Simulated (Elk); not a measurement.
# Si: interstitial charge against volume per atom

All-electron APW+lo DFT of a crystal at fixed atoms; charges and moments inside the muffin-tin spheres and between them, moments signed along the start. The results are calculated, by Elk 11.2.3 patched.

Cell of the first row (space group P6_3/mmc, No. 194):
```
CELL_PARAMETERS angstrom
3.75310 0.00000 0.00000
-1.87660 3.25030 0.00000
0.00000 0.00000 6.20330
ATOMIC_POSITIONS crystal
Si 0.33333 0.66667 0.06301
Si 0.66667 0.33333 0.56301
Si 0.33333 0.66667 0.43699
Si 0.66667 0.33333 0.93699
```

Settings of every row: method all-electron APW+lo; functional PBE; relativity scalar; k mesh 7x7x4; filling fermi-dirac; smearing width 0.0136 eV; radius times cutoff 8; density cutoff 16 1/bohr; wave l max 10; potential l max 7; inner l max 3; radial mesh scale 2; empty states per atom 8; radial step 4; loop limit 120; point nuclei yes; added local orbitals Si d.

Atom:
| element | start moment (sign of the seed field) | sphere radius (Å) |
| --- | --- | --- |
| Si | 0 | 1.0795 |
| Si | 0 | 1.0795 |
| Si | 0 | 1.0795 |
| Si | 0 | 1.0795 |

Limits: the cell comes from a prototype or a list of computed structures and needn't be the stable phase.

Limits of some rows: small gap, it may come from the mesh (row 1, 2, 3, 4).

| row | volume per atom (Å³) | interstitial charge (electrons) |
| --- | --- | --- |
| 1 | 18.918 | 8.2735 |
| 2 | 19.321 | 8.3547 |
| 3 | 19.723 | 8.4316 |
| 4 | 19.924 | 8.4684 |
| 5 | 20.126 | ? |
| 6 | 20.327 | 8.5393 |
| 7 | 20.528 | 8.5733 |
| 8 | 20.931 | 8.6386 |
| 9 | 21.333 | 8.7005 |

Question: what interstitial charge should row 5 give?

Worked fit of interstitial charge. Take t = volume per atom − 20, in Å³. The shown rows have t = -1.082, -0.679, -0.277, -0.076, 0.327, 0.528, 0.931, 1.333. Least squares give interstitial charge = 8.48199 + 0.179599 × t − 0.011906 × t² electrons; a straight line predicts inner rows, each left out in turn, worse (root mean square 0.0055 against 0.00027 electrons). The rows lie off it by -0.0002, 0.0001, 0.0003, 0.0001, -0.0001, -0.0002, -0.0003, 0.0003, a smooth pattern that one more power would take up: the form is only approximate. The withheld row has t = 0.126, so the fit gives 8.48199 + 0.179599 × (0.126) − 0.011906 × (0.126)² = 8.5044 electrons.

The calculation gave 8.5043 electrons. The fit lies 0.0001 electrons (0.023 % of the column's range) above it, one unit of the last digit.

Cost: 9 timed runs behind this (inputs of 4 atoms) took 57 s to 2.2 min of wall time each (median 72 s), on one thread of Arm Neoverse V2 or Intel Xeon Platinum 8488C (Sapphire Rapids). Launch command: `OMP_NUM_THREADS=1 elk`. The hosts were shared with other jobs, which can slow a run.
